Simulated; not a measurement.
## CuTe

```
Cu Te
1.0
     3.10000    0.00000    0.00000
     0.00000    4.02000    0.00000
     0.00000    0.00000    6.86000
Cu Te
2 2
Direct
  0.00000 0.50000 0.44900
  0.50000 0.00000 0.55100
  0.00000 0.00000 0.22300
  0.50000 0.50000 0.77700
```

Atoms are numbered in the order listed.

The geometry is COD entry 9011846, unchecked; take it as a test cell.

Spin–orbit coupling is left out, though it moves levels of the heavy atoms by tenths of an eV or more.

Methods: DFT, PBE, all-electron LAPW, scalar-relativistic; DFT, PBE, PAW with the program's default frozen-core files, scalar-relativistic.

For LAPW: a Γ-centred 11×8×5 k mesh, Fermi–Dirac smearing of 0.05 eV, basis error target 1 meV/atom, no spin polarisation. PAW takes a cutoff of 420 eV at this cell. The runs share mesh, smearing and spin set-up. Values come from LAPW unless marked.

```yaml
Bader_charges_from_the_PAW_run: Cu1 +0.11, Te3 -0.11 e
Volume_per_atom: 21.37 Å³
```

Q: Predict this quantity. Pressure at this cell.

A: 5.59 GPa.

Q: Stress xx, yy, zz (compression positive): what does the calculation give?

A: 5.59, 5.45, 5.72 GPa.

Q: Density of states at the Fermi level (0.2 eV bin): what does the calculation give?

A: 1.36 states/eV per cell.

Q: Band gap: what does the calculation give?

A: none: bands cross the Fermi level, a metal.

Q: Give the computed value. Löwdin charges (with 0.46 e of the cell spilling out of the atomic basis, so their sizes and signs hang on that basis).

A: Cu1 0.47, Te3 -0.24 e.

Q: Give the computed value. Largest force.

A: 0.520 eV/Å on Te3.

Time and hardware: of two timed runs behind this (inputs of 4 atoms), the shorter needed 62 s of wall time and the longer 3.1 min, on one thread of Arm Neoverse V2. Launch command: `dft run input.yaml --threads 1 --pin off --max-ram 4096MiB --backend cpu --events-out ev --progress --plain --runs-dir out`. The hosts were shared, and the program was a development build.
